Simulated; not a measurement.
The system is NiS.

```
Ni S
1.0
     3.42500    0.00000    0.00000
    -1.71250    2.96614    0.00000
     0.00000    0.00000    5.34000
Ni S
2 2
Direct
  0.00000 0.00000 0.50000
  0.00000 0.00000 0.00000
  0.66667 0.33333 0.75000
  0.33333 0.66667 0.25000
```

| Property | Result |
| --- | --- |
| Program | unnamed code |
| Task | relaxation of cell and atoms |
| Functional | revPBE |
| Potentials or basis | built-in PAW |
| Cutoff | 420 eV (not typed: the program's choice for these potentials) |
| k mesh | 9 × 9 × 5 |
| Occupations | fermi-dirac, width 0.05 eV |
| Spin | collinear spin, ferromagnetic start |
| Starting moments | [1.0, 1.0, 0.0, 0.0] μB |

At the start: volume 13.56 Å³/atom.

Where does the relaxation end?

It ends after 5 steps and the volume is 13.66 Å³/atom (+0.8 %); space group P6_3/mmc (No. 194, to 0.05 Å); moment 0.00 μB per cell.

The path:
```csv
step,energy change (eV),largest force (eV/Å),volume (Å³)
1,0.0000,0.0000,54.25
2,-0.0116,0.0000,54.52
3,-0.0134,0.0000,54.65
4,-0.0135,0.0000,54.66
5,-0.0135,0.0000,54.66
```

Final structure:
```
Ni S
1.0
     3.46977    0.00000    0.00000
    -1.73488    3.00491    0.00000
     0.00000    0.00000    5.24230
Ni S
2 2
Cartesian
  0.0000 0.0000 2.6211
  0.0000 0.0000 0.0000
  1.7349 1.0016 3.9317
  0.0000 2.0033 1.3106
```

Caveat: the plane-wave basis is chosen anew once the cell has moved, so the energies of steps on either side of that aren't comparable; the PAW data sets come from PBE, with cores solved anew for the run's functional, which leaves a small shift of forces and pressure; the starting moments weren't kept.

The revPBE cell relaxation behind this (4 atoms in its input) took 66 s of wall time on 2 threads of Intel Xeon at 2.5 GHz (Skylake/Cascade Lake), with a peak memory of 0.43 GiB. The command was `dft run input.yaml --threads 2 --pin off --max-ram 5632MiB --backend cpu --events-out ev --progress --plain --runs-dir out`. The host was shared with other jobs. The program was a development build.
